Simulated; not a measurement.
# GaAsO4: a single-point run

Aim: the field gradients at the nuclei of GaAsO4, from a sound single-point run.

Method: DFT, PBE, plane-wave PAW, default files, scalar-relativistic.

### Step 1. The system as given

It takes space group P3_121 (No. 152, trigonal). Conventional cell: a = 4.994 Å, b = 4.994 Å, c = 11.382 Å, α = 90.00°, β = 90.00°, γ = 120.00°. Around Ga (site symmetry 2) lie 4 O at 1.82 to 1.83 Å. Around As (site symmetry 2) lie 4 O at 1.67 to 1.68 Å. O (site symmetry 1) is surrounded by 1 As at 1.68 Å and 1 Ga at 1.82 Å. O (site symmetry 1) is surrounded by 1 As at 1.67 Å and 1 Ga at 1.83 Å.

Structure file:

```cif
data_structure
_symmetry_space_group_name_H-M 'P3_121'
_symmetry_Int_Tables_number 152
_cell_length_a 4.9942
_cell_length_b 4.9942
_cell_length_c 11.3816
_cell_angle_alpha 90.000
_cell_angle_beta 90.000
_cell_angle_gamma 120.000
_cell_volume 245.85
loop_
_atom_site_label
_atom_site_type_symbol
_atom_site_symmetry_multiplicity
_atom_site_Wyckoff_symbol
_atom_site_fract_x
_atom_site_fract_y
_atom_site_fract_z
_atom_site_occupancy
Ga1 Ga 3 a 0.45092 0.00000 0.33333 1
As1 As 3 b 0.44933 0.00000 0.83333 1
O1 O 6 c 0.39910 0.31683 0.38363 1
O2 O 6 c 0.39816 0.29426 0.87213 1
```

### Step 2. The run

Contents of input.yaml:

```yaml
crystal:
  lattice:
    - [4.9942, 0.0, 0.0]
    - [-2.4971, 4.3251040716, 0.0]
    - [0.0, 0.0, 11.3816]
  atoms:
    - { symbol: Ga, position: [0.45092, 0.0, 0.3333333333] }
    - { symbol: Ga, position: [0.0, 0.45092, 0.6666666667] }
    - { symbol: Ga, position: [0.54908, 0.54908, 0.0] }
    - { symbol: As, position: [0.44933, 0.0, 0.8333333333] }
    - { symbol: As, position: [0.0, 0.44933, 0.1666666667] }
    - { symbol: As, position: [0.55067, 0.55067, 0.5] }
    - { symbol: O, position: [0.3991, 0.31683, 0.38363] }
    - { symbol: O, position: [0.68317, 0.08227, 0.7169633333] }
    - { symbol: O, position: [0.91773, 0.6009, 0.0502966667] }
    - { symbol: O, position: [0.31683, 0.3991, 0.61637] }
    - { symbol: O, position: [0.08227, 0.68317, 0.2830366667] }
    - { symbol: O, position: [0.6009, 0.91773, 0.9497033333] }
    - { symbol: O, position: [0.39816, 0.29426, 0.87213] }
    - { symbol: O, position: [0.70574, 0.1039, 0.2054633333] }
    - { symbol: O, position: [0.8961, 0.60184, 0.5387966667] }
    - { symbol: O, position: [0.29426, 0.39816, 0.12787] }
    - { symbol: O, position: [0.1039, 0.70574, 0.7945366667] }
    - { symbol: O, position: [0.60184, 0.8961, 0.4612033333] }
kpoints:
  mp_grid: { grid: [5, 5, 2] }
scf:
  occupations: { method: fermi_dirac, width: 0.02 }
  max_iter: 100
hamiltonian:
  xc: pbe
  pseudopotentials: { kind: paw }
output:
  forces: true
  stress: true
  populations: true
  efg:
    quadrupole_moments_barn: { Ga: 0.107, As: 0.311, O: -0.02558 }
    contact_densities: true
basis:
  ecutrho_ratio: 2
```

Started as:

```bash
$ dft run input.yaml --threads 1 --pin off --max-ram 2560MiB --backend cpu --events-out ev --progress --plain --runs-dir out
```

**Question.** How will this run end, and is anything wrong with its input?

The run converged and reported no error, with warnings (cutoff below recommended). Its log warns: «basis.ecutrho_ratio = 2 (ecutrho = 840 eV) is below the records' recommended 1680 eV»

In the input, basis.ecutrho_ratio is 2. The density cutoff must be at least four times the energy cutoff of the waves.

Run again and compare: delete basis.ecutrho_ratio (the default then holds).

Of two timed runs behind this (inputs of 18 atoms), the shorter took 29 s of wall time and the longer 30 s, on one thread of Arm Neoverse V2. The hosts were shared with other jobs. The program was a development build.
